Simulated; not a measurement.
# SiC (Moissanite 3C) under changes of volume

One of the cells (10.346 Å³/atom); the others are scaled copies at fixed shape and fractional positions:

```
CELL_PARAMETERS angstrom
0.00000 2.17900 2.17900
2.17900 0.00000 2.17900
2.17900 2.17900 0.00000
ATOMIC_POSITIONS crystal
Si 0.00000 0.00000 0.00000
C 0.75000 0.75000 0.75000
```

| Quantity | Value |
| --- | --- |
| Program | unnamed code |
| Functional | r2SCANh |
| Potentials or basis | built-in PAW |
| Cutoff | 500 eV (not typed: the program's choice for these potentials) |
| k mesh | 5 × 5 × 5 |
| Occupations | fermi-dirac, width 0.05 eV |
| Spin | no spin polarisation |

| volume (Å³/atom) | energy over the lowest point (meV/atom) | pressure (GPa) |
| --- | --- | --- |
| 9.725 | 23.57 | 14.4 |
| 9.932 | 8.80 | 8.6 |
| 10.139 | ? | ? |
| 10.346 | 0.00 | -1.5 |
| 10.553 | 4.71 | -5.8 |
| 10.760 | 14.76 | -9.7 |
| 10.967 | 29.65 | -13.3 |

Problem. What does the run at 10.139 Å³/atom give?

Solution. Energy over the lowest point 1.16 meV/atom; pressure 3.3 GPa.

Worked out: A Birch-Murnaghan fit of order 3 (a polynomial in V^(-2/3)) to the other rows has its minimum at 10.28 Å³/atom with B0 = V·E''(V) = 233 GPa and B' = 3.8. It gives 1.16 meV/atom at 10.139 Å³/atom, against the run's 1.16, and -dE/dV = 3.3 GPa, against 3.3.

Energies are extrapolated to zero smearing.

Caveats: all runs use coarse meshes; the PAW data sets come from PBE, with cores solved anew for the run's functional, which leaves a small shift of forces and pressure; the thresholds are loose for stress.

Timing: 7 timed runs behind this (r2SCANh single point; inputs of 2 atoms) took 5.5 to 6.1 s of wall time each (median 5.9 s), on 2 threads of Intel Xeon at 2.8 GHz (Skylake/Cascade Lake). Launch command: `dft run input.yaml --threads 2 --pin off --max-ram 5632MiB --backend cpu --events-out ev --progress --plain --runs-dir out`. The hosts were shared with other jobs. The program was a development build.
